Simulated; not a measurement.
CoSi: a vibration from a frozen displacement

These are results of an electronic-structure code, DFT PBE, scalar-relativistic, plane waves, PAW, not measurements. The runs took a 420 eV cutoff, a Γ-centred 10×10×10 mesh and Gaussian smearing (0.15 eV). No spin polarisation. A magnetic state may lie lower. Energies are free energies at this smearing, counted from the undisturbed cell; pressure is positive in compression.

Zero of the scan (relaxed at this level):

```
CELL_PARAMETERS angstrom
4.43085 0.00000 0.00000
0.00000 4.43085 0.00000
0.00000 0.00000 4.43085
ATOMIC_POSITIONS crystal
Co 0.14502 0.14502 0.14502
Co 0.35498 0.85498 0.64502
Co 0.64502 0.35498 0.85498
Co 0.85498 0.64502 0.35498
Si 0.84316 0.84316 0.84316
Si 0.65684 0.15684 0.34316
Si 0.34316 0.65684 0.15684
Si 0.15684 0.34316 0.65684
```

Atom 1 (Co) is moved by x along the Cartesian unit vector (0.341, -0.472, -0.813); the cell and all other atoms stay fixed. The cell's volume is 86.99 Å³; the moved atoms weigh 58.933 u together and the others 289.140 u.

```csv
x (Å),ΔE (meV/cell),total force on the moved atoms along the move (eV/Å),pressure (GPa)
-0.2000,248.72,2.5396,1.0354
-0.1000,61.22,1.2302,0.1344
0.0000,0.00,0.0008,-0.0137
0.0500,15.17,-0.6082,0.1851
0.1500,137.98,-1.8587,1.1192
0.2000,247.22,-2.5151,1.8532
```

Q: What frequency belongs to this motion?

A: The force constant is k = −dF/dx = 12.218 eV/Å², from the parabola through x = -0.1000, 0 and 0.0500. In every cell the moved atoms swing against the rest, so the mass is μ = m₁m₂/(m₁ + m₂) = 48.955 u, and ν̃ = 521.5 cm⁻¹ × √(|k|/μ) = 261 cm⁻¹. The pattern needn't be a normal mode: ν̃² is then a weighted mean of the squared nonzero frequencies at the zone centre of this cell, so it lies between the lowest and the highest of them.

Q: How far does the harmonic law reach?

A: At x = -0.200 Å, kx²/2 = 244.36 meV against the computed 248.72 meV (+1.8 %): the well is still close to harmonic there.

In a metal these slopes depend on the k mesh and the smearing.

Cost: 6 runs of about 13 core-minutes in all, on Intel Xeon Platinum 8259CL (Skylake/Cascade Lake) (shared hosts).